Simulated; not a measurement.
Runs of the program on CoPd. It takes space group R-3m (No. 166, trigonal). Conventional cell: a = 2.692 Å, b = 2.692 Å, c = 12.882 Å, α = 90.00°, β = 90.00°, γ = 120.00°. Pd (site symmetry -3m) has 6 Co at 2.65 Å and 6 Pd at 2.69 Å as nearest neighbours. Co (site symmetry -3m) has 6 Pd at 2.65 Å and 6 Co at 2.69 Å as nearest neighbours. The cell comes from a database or a generator and needn't be the stable form of this composition.

```csv
cell,pressure (GPa),moment (μB)
relaxed to 10 GPa,10.0,(b)
relaxed,0.0,2.17
relaxed to 20 GPa,20.0,2.12
relaxed to 5 GPa,5.0,(a)
relaxed to 30 GPa,30.0,2.10
```

Alike in all rows: task relaxation of cell and atoms; level PBEsol; potentials or basis all-electron LAPW, scalar-relativistic; spin collinear, ferromagnetic start; k mesh 11 × 11 × 11; smearing fermi-dirac 0.05 eV; basis error allowed 0.001 eV/atom.

Question: Fill in the values left out.

Answer: (a) 2.16; (b) 2.15.

Time and hardware: 5 timed runs behind this (PBEsol cell relaxation; inputs of 2 atoms) took 57 to 70 s of wall time each (median 66 s), on 2 threads of AMD EPYC 9R45 (Zen 5). The hosts were shared, and the program was a development build.
